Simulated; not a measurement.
I need Fermi-surface readings of CdAg, space group Amm2. Use the DFT code, driven from Python. Settings: r2SCAN, PAW, the default cutoff (500 eV here), 7×13×13 k-points, Methfessel-Paxton smearing of 0.1 eV.

```yaml
crystal:
  lattice:
    - [4.75954, 0.00000, 0.00000]
    - [0.00000, 1.47540, 2.70022]
    - [0.00000, -1.47540, 2.70022]
  atoms:
    - { symbol: Cd, position: [0.50000, 0.66056, 0.66056] }
    - { symbol: Ag, position: [0.00000, 0.33944, 0.33944] }
```

`fermi_cdag.py`:
```python
"""Area of the Fermi surface of CdAg."""

import warnings

import dft as az


def main() -> None:
    warnings.simplefilter("ignore", az.DeckWarning)

    cell = (
        az.Lattice.of((4.759541, 0.0, 0.0), (0.0, 1.475395, 2.700219), (0.0, -1.475395, 2.700219))
        .atom("Cd", (0.5, 0.660558, 0.660558))
        .atom("Ag", (0.0, 0.339442, 0.339442))
    )

    setup = cell.calculation()
    setup = setup.occupations(az.OccupationsMethod.METHFESSEL_PAXTON, width=0.1)
    setup = setup.kpoints(7, 13, 13, center="gamma").functional("r2SCAN")
    setup = setup.eigenstates(nscf_kmesh=(8, 12, 12), level_slopes=True)
    surface = setup.run(threads=1).fermi_surface().to_plain()
    for way, reading in surface.items():
        if reading:
            rho_lambda = [f"{v:.3e}" for v in reading["resistivity_times_mean_free_path_ohm_m2"]]
            print(f"{way:24s} area {reading['spin_summed_area_per_ang2']:8.3f} 1/A^2  rho*lambda (ohm m^2) {rho_lambda}")


if __name__ == "__main__":
    main()
```

```console
$ python fermi_cdag.py
by_tetrahedra            area   31.337 1/A^2  rho*lambda (ohm m^2) ['9.421e-16', '1.044e-15', '9.474e-16']
by_slopes                area   31.843 1/A^2  rho*lambda (ohm m^2) ['1.083e-15', '8.959e-16', '9.210e-16']
on_every_second_point    area   26.682 1/A^2  rho*lambda (ohm m^2) ['9.557e-16', '1.234e-15', '1.313e-15']
```

This cell is a computed structure, which may not be the phase found in nature. The three readings differ by the mesh error. Finished in 76 s on 1 thread of Arm Neoverse V1, on a shared host, peak memory 0.59 GiB.
